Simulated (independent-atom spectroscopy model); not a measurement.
**Cs₂WS₄: electron mean free paths**

Material: Cs₂WS₄, density 3.951 g/cm³ (from a DFT-relaxed cell). Calculated: TPP-2M for λ, Dirac partial waves of free atoms for elastic scattering, and the effective attenuation length L = λ(1 − 0.738 ω), ω being the single-scattering albedo. The TPP-2M gap parameter is set to 0, which shortens the paths if the solid is an insulator. Both formulas are extrapolated above 2 keV.

TPP-2M valence count per formula unit: 32; free-electron plasmon energy 13.5 eV.

| energy (eV) | inelastic λ (nm) | elastic (nm) | transport (nm) | albedo | attenuation length (nm) |
| --- | --- | --- | --- | --- | --- |
| 100 | 0.559 | 0.490 | 1.49 | 0.273 | 0.446 |
| 128 | 0.626 | 0.549 | 1.77 | 0.261 | 0.505 |
| 200 | 0.799 | 0.673 | 2.38 | 0.252 | 0.651 |
| 500 | 1.47 | 1.06 | 4.73 | 0.237 | 1.21 |
| 612 | 1.70 | 1.18 | 5.73 | 0.229 | 1.42 |
| 1000 | 2.47 | 1.55 | 9.48 | 0.207 | 2.09 |
| 1400 | 3.21 | 1.87 | 14.1 | 0.186 | 2.77 |
| 3000 | 5.94 | 2.96 | 37.4 | 0.137 | 5.34 |
